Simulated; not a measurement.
Method: r²SCAN, scalar-relativistic; collinear spin; PAW, 500 eV, 8×8×8 k-mesh, Gaussian smearing of 0.05 eV. The datasets are the program's generated set soft_2.

A compound X2B has these computed properties.

```
Space group                                           : I4/mcm (No. 140)
Conventional cell                                     : a = 5.106 Å, b = 5.106 Å, c = 4.248 Å, α = 90.00°, β = 90.00°, γ = 90.00°
Volume                                                : 9.23 Å³/atom
Band gap                                              : zero (metallic)
Density of states at the Fermi level                  : 0.64 states/(eV·atom)
Magnetic state                                        : non-magnetic
Site spin moments                                     : none
Bader charges                                         : X 0.56; B -1.11 e
Formation energy from the elements (0 K, uncorrected) : -0.22 eV/atom
Bulk modulus (Birch–Murnaghan)                        : 315 GPa
Pressure derivative B0′                               : 4.2
```

Sites: X on 8h, B on 4a.

Problem. Which element is X?
A. V
B. Fe
C. Cr
D. Mn

Solution. C. X is Cr, so the compound is Cr2B.

The chain of runs began from a cell as deposited in COD, expanded in volume. The relaxed cell is 5 % smaller in volume than the cell of this structure in the Crystallography Open Database (9.67 Å³/atom, 1953).

Wall time of the runs with 6 atoms in the input, where recorded: r2SCAN fixed-volume relaxation (5 runs), 78 to 93 s each; r2SCAN single point, 2.2 min. They ran on 4 threads of Arm Neoverse N1. Launch command: `dft run input.yaml --threads 4 --pin off --max-ram 7168MiB --backend cpu --events-out ev --progress --plain --runs-dir out`. Each time covers all that its run computed. The hosts were shared, and the program was a development build.
